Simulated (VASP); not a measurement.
Crystal: In2Ni3S2.

```
In Ni S
1.0
     2.65918    1.53528    4.46789
    -2.65918    1.53528    4.46789
     0.00000   -3.07056    4.46789
In Ni S
2 3 2
Direct
  0.50000 0.50000 0.50000
  0.00000 0.00000 0.00000
  0.50000 0.00000 0.00000
  0.00000 0.50000 0.00000
  0.00000 0.00000 0.50000
  0.72151 0.72151 0.72151
  0.27849 0.27849 0.27849
```

The cell is a database's computed one.

Base run:

```yaml
Program: VASP 6.6.1
Functional: PBE
Potentials_or_basis: VASP PAW PBE potentials, release 64 (In_d, Ni, S)
Cutoff: 520 eV
k_mesh: 9 × 9 × 8
Occupations: methfessel-paxton, width 0.1 eV
Spin: no spin polarisation
```

Its results: pressure 6.0 GPa; largest force 0.313 eV/Å.

Q: After a change of settings the same cell gave: pressure 2.7 GPa; largest force 0.048 eV/Å. Which change was it?
A. k mesh from 9 × 9 × 8 to 6 × 6 × 5; spin from no spin polarisation to spin-orbit coupling, no magnetisation
B. functional from PBE to r2SCAN
C. functional from PBE to LDA; potentials or basis from VASP PAW PBE potentials, release 64 (In_d, Ni, S) to VASP PAW LDA potentials, release 64 (In_d, Ni, S)

A: B.

Caveats: the run has no spin polarisation; the PAW data sets were made with another functional, which shifts forces and pressure a little (some runs).

Wall time of the runs with 7 atoms in the input: LDA band structure, 8.5 min; PBE band structure, 11 min; r2SCAN band structure, 27 min; PBE band structure with spin-orbit coupling, 29 min. They ran on 2 MPI ranks of Intel Xeon 6975P-C (Granite Rapids). The times give a sense of scale, and aren't a controlled comparison. The hosts were shared with other jobs.
